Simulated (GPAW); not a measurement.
The system is Sb.

```xyz
1
Lattice="-1.5765 1.5765 2.7119 1.5765 -1.5765 2.7119 1.5765 1.5765 -2.7119" Properties=species:S:1:pos:R:3 pbc="T T T"
Sb    0.0000    0.0000    0.0000
```

This isn't the form of Sb at room conditions, which is rhombohedral.

| Quantity | Value |
| --- | --- |
| Program | GPAW 26.7.0 |
| Task | relaxation of cell and atoms |
| Functional | PBEsol |
| Dispersion | D3(BJ)+ATM |
| Potentials or basis | PAW data sets generated in the run's folder for this functional |
| Cutoff | 600 eV |
| Basis | pw |
| k mesh | 9 × 9 × 9 |
| Occupations | fermi-dirac, width 0.05 eV |
| Spin | no spin polarisation |

At the start: pressure -4.3 GPa; volume 26.96 Å³/atom.

Question: How do energy, volume and symmetry change on relaxing?

Answer: Over 12 steps the energy falls by 25.3 meV/atom and the volume is 25.06 Å³/atom (-7.1 %); space group I4/mmm (No. 139, to 0.05 Å).

Step by step:
| step | energy change (eV) | largest force (eV/Å) | pressure (GPa) | volume (Å³) |
| --- | --- | --- | --- | --- |
| 1 | 0.0000 | 0.0000 | -4.29 | 26.96 |
| 2 | -0.0176 | 0.0000 | -2.42 | 26.14 |
| 3 | -0.0244 | 0.0000 | 0.24 | 25.19 |
| 4 | -0.0244 | 0.0000 | -0.03 | 25.27 |
| 5 | -0.0244 | 0.0000 | -0.06 | 25.27 |
| 6 | -0.0243 | 0.0000 | -0.16 | 25.24 |
| 7 | -0.0209 | 0.0000 | -0.06 | 24.96 |
| 8 | -0.0243 | 0.0000 | -0.11 | 25.20 |
| 9 | -0.0244 | 0.0000 | -0.09 | 25.16 |
| 10 | 0.0027 | 0.0000 | 1.86 | 24.37 |
| 11 | -0.0251 | 0.0000 | -0.11 | 25.10 |
| 12 | -0.0253 | 0.0000 | -0.08 | 25.06 |

Final structure:
```
Sb
1.0
    -1.55432    1.55432    2.59282
     1.55432   -1.55432    2.59282
     1.55432    1.55432   -2.59282
Sb
1
Cartesian
  0.0000 0.0000 0.0000
```

Caveat: the real-space grid changes only in steps as the cell moves; pairwise dispersion overbinds metals, which lowers pressure and volume.

The GPAW run behind this took 2.1 min of wall time on one thread of Arm Neoverse V2. The host was shared with other jobs, which can slow a run.
